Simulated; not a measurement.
# CaH4Cl2O2: ³⁷Cl NMR of the central transition

Cell: a computed structure from the Materials Project (it need not be an observed phase).

Space group Pbcn (No. 60); a = 5.8986, b = 7.6007, c = 12.1259 Å.

| site | Wyckoff | site symmetry | x | y | z |
| --- | --- | --- | --- | --- | --- |
| Ca | 4c | .2. | 0.0000 | 0.7824 | 0.7500 |
| H5 | 8d | 1 | 0.4013 | 0.7153 | 0.6033 |
| H13 | 8d | 1 | 0.2547 | 0.8510 | 0.5355 |
| Cl | 8d | 1 | 0.7190 | 0.5511 | 0.6351 |
| O | 8d | 1 | 0.2620 | 0.7865 | 0.6055 |

One atom of each set is listed.

All values are calculated (DFT, PBE, plane waves and PAW, scalar-relativistic, 420 eV cutoff, Γ-centred 4×3×2 k-points, Fermi–Dirac smearing 0.02 eV), not measured.

³⁷Cl has I = 3/2 and Q = -63.93 mb (Pyykkö 2018); at 14.1 T its Larmor frequency is ν₀ = 49.0 MHz. Only the quadrupole interaction is simulated: positions count from each site's isotropic chemical shift, and J coupling is left out, as are shift anisotropy and dipolar coupling, which fast spinning averages.

Q: Simulate the second-order pattern (fast magic-angle spinning, Gaussian broadening 2 kHz) of site Cl (2 Ca at 2.79 Å; also 2 H at 2.21–2.28 Å).

A: The calculation gives C_Q = 5.10 MHz and η = 0.26, so ν_Q = 2.55 MHz and the centre of gravity lies at -277 ppm (-13.6 kHz).

| offset (kHz) | height |
| --- | --- |
| -34.93 | 1 |
| -33.45 | 5 |
| -31.96 | 8 |
| -30.48 | 9 |
| -29.00 | 9 |
| -27.52 | 10 |
| -26.04 | 10 |
| -24.56 | 16 |
| -23.08 | 37 |
| -21.60 | 56 |
| -20.11 | 81 |
| -18.63 | 93 |
| -17.15 | 76 |
| -15.67 | 67 |
| -14.19 | 65 |
| -12.71 | 66 |
| -11.23 | 69 |
| -9.75 | 80 |
| -8.27 | 100 |
| -6.78 | 98 |
| -5.30 | 76 |
| -3.82 | 59 |
| -2.34 | 25 |
| -0.86 | 2 |

Run time: the run behind this (36 atoms in its input) needed 2.2 min (wall time) on one thread of Arm Neoverse N1. Launch command: `dft run input.yaml --threads 1 --pin off --max-ram 2560MiB --backend cpu --events-out ev --progress --plain --runs-dir out`. The host was shared, so the time is rough. The program was a development build.
